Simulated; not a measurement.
Here is a calculation.

Contents of input.yaml:

```yaml
crystal:
  lattice:
    - [4.1681106533, 0.0, 0.0]
    - [-2.0840553266, 3.6096897115, 0.0]
    - [0.0, 0.0, 6.83999007]
  atoms:
    - { symbol: In, position: [0.3333333333, 0.6666666667, 0.00019625] }
    - { symbol: In, position: [0.6666666667, 0.3333333333, 0.50019625] }
    - { symbol: P, position: [0.3333333333, 0.6666666667, 0.37480475] }
    - { symbol: P, position: [0.6666666667, 0.3333333333, 0.87480475] }
hamiltonian:
  xc: lda
  pseudopotentials: { kind: paw }
kpoints:
  mp_grid: { grid: [7, 7, 4] }
scf:
  occupations: { method: fermi_dirac, width: 0.05 }
output:
  forces: true
  stress: true
  eigenvalues: true
  write_density: true
  write_potential: true
  elf: true
  volumetric_format: npy
relax:
  f_tol: 0.01
  max_steps: 40
  cell: { stress_tol: 0.05 }
```

Potentials or basis: built-in PAW.

The run is started by

```bash
$ dft run input.yaml --threads 2 --pin off --max-ram 5632MiB --backend cpu --events-out ev --progress --plain --runs-dir out
```

Estimate the relaxed cell.

a = 4.111 Å, b = 4.111 Å, c = 6.752 Å, α = 90.00°, β = 90.00°, γ = 120.00°.

What does it give for the relaxed volume?

24.71 Å³/atom.

Estimate the space group after relaxing (to 0.05 Å).

P6_3mc (No. 186).

The path:
| step | energy change (eV) | largest force (eV/Å) | volume (Å³) |
| --- | --- | --- | --- |
| 1 | 0.0000 | 0.0048 | 102.91 |
| 2 | -0.0333 | 0.0039 | 97.86 |
| 3 | -0.0353 | 0.0007 | 98.92 |
| 4 | -0.0353 | 0.0001 | 98.85 |
| 5 | -0.0345 | 0.0001 | 98.85 |

Caveat: odd divisions of the mesh miss points on the zone boundary, where band edges often lie, so the gap on the mesh can be too wide; the plane-wave basis is chosen anew once the cell has moved, so the energies of steps on either side of that aren't comparable; spin-orbit coupling is left out, which moves the levels of the heavy elements; the PAW data sets come from PBE, with cores solved anew for the run's functional, which leaves a small shift of forces and pressure.

Run time: the LDA cell relaxation behind this (4 atoms in its input) took 21 s (wall time) on 2 threads of Intel Xeon at 2.7 GHz, with a peak memory of 0.39 GiB. The host was shared, and the program was a development build.
